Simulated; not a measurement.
# GaSb: the cost of one run

Computed with an electronic-structure code (DFT r2SCAN, scalar-relativistic, plane waves, PAW, unless a step's input says otherwise).

The COD entry's cell or inner coordinates are ideal or old and differ from later refinements, so a difference from it is no clean test against experiment.

3 further runs of the same task are left out: 3 set aside as unsound or not needed. Runs told in other sessions of the task aren't counted.

### Step 1. The system as given

The structure is cubic, space group F-43m (No. 216). Conventional cell: a = 6.132 Å, b = 6.132 Å, c = 6.132 Å, α = 90.00°, β = 90.00°, γ = 90.00°. Ga (site symmetry -43m) has 4 Sb at 2.66 Å in its first shell of neighbours. Sb (site symmetry -43m) is surrounded by 4 Ga at 2.66 Å.

As a file:

```
CELL_PARAMETERS angstrom
6.13230 0.00000 0.00000
0.00000 -6.13230 0.00000
0.00000 0.00000 -6.13230
ATOMIC_POSITIONS crystal
Ga 0.00000 0.00000 0.00000
Ga 0.50000 0.50000 0.00000
Ga 0.50000 0.00000 0.50000
Ga 0.00000 0.50000 0.50000
Sb 0.75000 0.75000 0.75000
Sb 0.25000 0.25000 0.75000
Sb 0.25000 0.75000 0.25000
Sb 0.75000 0.25000 0.25000
```

It is built from the cell relaxed beforehand with the same method (28.83 Å³/atom).

### Step 2. The reference cell

The cell is repeated 4 times, 8 atoms in all. The reference gives a free energy of -41159.4625 eV, pressure 0.00 GPa, largest force 0.000 eV/Å and gap on the mesh 0.41 eV. It was computed beforehand with the settings of the runs below.

### Step 3. Next: a one-atom displacement scan

Atom 1 (Ga) is moved by x along the Cartesian unit vector (-0.707, 0.707, 0.000); the cell and all other atoms stay fixed. Forces below are components along that vector, summed over the moved atoms. In a periodic cell its images move with it.

### Step 4. At x = -0.100 Å

File input.yaml:

```yaml
crystal:
  lattice:
    - [6.1322969477, 0.0, 0.0]
    - [0.0, -6.1322969477, 0.0]
    - [0.0, 0.0, -6.1322969477]
  atoms:
    - { symbol: Ga, position: [0.0115308633, 0.0115308633, 0.0] }
    - { symbol: Ga, position: [0.5, 0.5, 0.0] }
    - { symbol: Ga, position: [0.5, 0.0, 0.5] }
    - { symbol: Ga, position: [0.0, 0.5, 0.5] }
    - { symbol: Sb, position: [0.75, 0.75, 0.75] }
    - { symbol: Sb, position: [0.25, 0.25, 0.75] }
    - { symbol: Sb, position: [0.25, 0.75, 0.25] }
    - { symbol: Sb, position: [0.75, 0.25, 0.25] }
basis:
  ecutwfc: 500
kpoints:
  mp_grid: { grid: [6, 6, 6] }
hamiltonian:
  xc: r2scan
scf:
  occupations: { method: gaussian, width: 0.05 }
output:
  forces: true
  stress: true
  eigenvalues: true
  write_density: true
  write_potential: true
  elf: true
  volumetric_format: npy
```

Run with:

```console
dft run input.yaml --threads 1 --pin off --max-ram 2560MiB --backend cpu --events-out ev --progress --plain --runs-dir out
```

Q: Estimate wall time and peak memory on 1 thread of Intel Xeon 6975P-C (Granite Rapids), shared host.

About 1.9 min, with a peak of 1.4 GiB.
